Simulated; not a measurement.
Rigid (100) slab of SnS₂, space group P-3m1 (No. 164):

```xyz
9
Lattice="3.6513 0.0000 0.0000 0.0000 6.0589 0.0000 0.0000 0.0000 25.4323" Properties=species:S:1:pos:R:3 pbc="T T T"
S     0.0000    4.5851    8.5000
Sn    1.8257    0.0000    9.5540
S     0.0000    1.4738   10.6081
S     1.8257    4.5851   11.6621
Sn    0.0000   -0.0679   12.7417
S     1.8257    1.5263   13.6859
S     0.0000    4.6472   14.9073
Sn    1.8257    0.2345   15.8372
S     0.0000    1.1306   17.2104
```

The calculation used DFT PBEsol, scalar-relativistic, plane waves, PAW. Settings: cutoff 420 eV, Γ-centred mesh 7×5×1 on the computed 10-atom cell, Gaussian smearing of 0.05 eV; collinear spin from starting moments 0 0 0 0 0 0 0 0 0 1 μB. The cell repeats along c with a dipole correction in the vacuum.

An adatom of Cu is held over the places (i/4, j/4) of the 1×1 surface cell, counted from the highest atom (S), and only its height relaxes; one adatom per 22.1 Å².

(1) What is the energy landscape, counted from the lowest point of this grid?

Answers

(1) Energies in eV:

| i | j=0 | j=1 | j=2 | j=3 |
| --- | --- | --- | --- | --- |
| 0 | 0.80 | 0.69 | 0.36 | 0.76 |
| 1 | 0.76 | 0.58 | 0.46 | 0.78 |
| 2 | 0.16 | 0.00 | 0.82 | 0.96 |
| 3 | 0.76 | 0.58 | 0.46 | 0.78 |

Heights over the highest slab atom in Å:

| i | j=0 | j=1 | j=2 | j=3 |
| --- | --- | --- | --- | --- |
| 0 | 2.10 | 1.43 | -0.17 | 1.47 |
| 1 | 1.88 | 1.04 | -0.33 | 1.20 |
| 2 | 1.19 | -0.17 | -0.37 | 1.06 |
| 3 | 1.88 | 1.04 | -0.33 | 1.20 |

Wall times, where recorded: PBEsol cell relaxation (3 atoms), 3.9 s on 4 threads; PBEsol relaxation (13 runs, 9 to 10 atoms), 3 to 6.8 min each on 2 to 4 threads. They ran on various AMD EPYC, Arm Neoverse and Intel Xeon processors. Launch command of the longest: `dft run input.yaml --threads 4 --pin off --max-ram 10240MiB --backend cpu --events-out ev --progress --plain --runs-dir out`. This isn't a like-for-like benchmark. The hosts were shared, and the program was a development build.
